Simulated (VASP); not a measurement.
Here is a VASP 6.6.1 calculation.

The input INCAR:

```
ALGO = Normal
EDIFF = 1E-7
EDIFFG = -0.005
ENCUT = 600
GGA = CA
IBRION = 2
ISIF = 3
ISMEAR = -1
LASPH = True
LCHARG = False
LREAL = False
LWAVE = False
NELM = 100
NSW = 40
PREC = Accurate
SIGMA = 0.05
```

Contents of KPOINTS:

```
k-points
0
Gamma
  5 5 5
```

The input POSCAR:

```
KNbO3
1.0
    4.0291827800      0.0000000000      0.0000000000
    0.0000000000      4.0291827800      0.0000000000
    0.0000000000      0.0000000000      4.0291827800
Nb K O
1 1 3
Direct
    0.5000000000      0.5000000000      0.5000000000
    0.0000000000      0.0000000000      0.0000000000
    0.5000000000      0.5000000000      0.0000000000
    0.5000000000      0.0000000000      0.5000000000
    0.0000000000      0.5000000000      0.5000000000
```

Potentials or basis: VASP PAW LDA potentials, release 64 (Nb_sv, K_sv, O).

Launch:

```sh
$ cat potpaw_LDA.64/Nb_sv/POTCAR potpaw_LDA.64/K_sv/POTCAR potpaw_LDA.64/O/POTCAR > POTCAR
$ mpirun -np 1 vasp_std > vasp.out
```

Q: Estimate the relaxed volume.

A: 12.36 Å³/atom.

Q: Estimate the space group after relaxing (to 0.05 Å).

A: Pm-3m (No. 221).

Q: Predict the band gap on the k mesh.

A: 1.64 eV, indirect (least direct gap 2.17 eV).

Final structure:
```yaml
crystal:
  lattice:
    - [3.95388, 0.00000, 0.00000]
    - [0.00000, 3.95388, 0.00000]
    - [0.00000, 0.00000, 3.95388]
  atoms:
    - { symbol: Nb, position: [0.50000, 0.50000, 0.50000] }
    - { symbol: K, position: [0.00000, 0.00000, 0.00000] }
    - { symbol: O, position: [0.50000, 0.50000, 0.00000] }
    - { symbol: O, position: [0.50000, 0.00000, 0.50000] }
    - { symbol: O, position: [0.00000, 0.50000, 0.50000] }
```

Caveat: an odd mesh through Γ misses points on the zone boundary, where band edges often lie.

Run time: the LDA cell relaxation behind this (5 atoms in its input) needed 36 s (wall time) on one MPI rank of Intel Xeon Platinum 8488C (Sapphire Rapids). The host was shared with other jobs, which can slow a run.
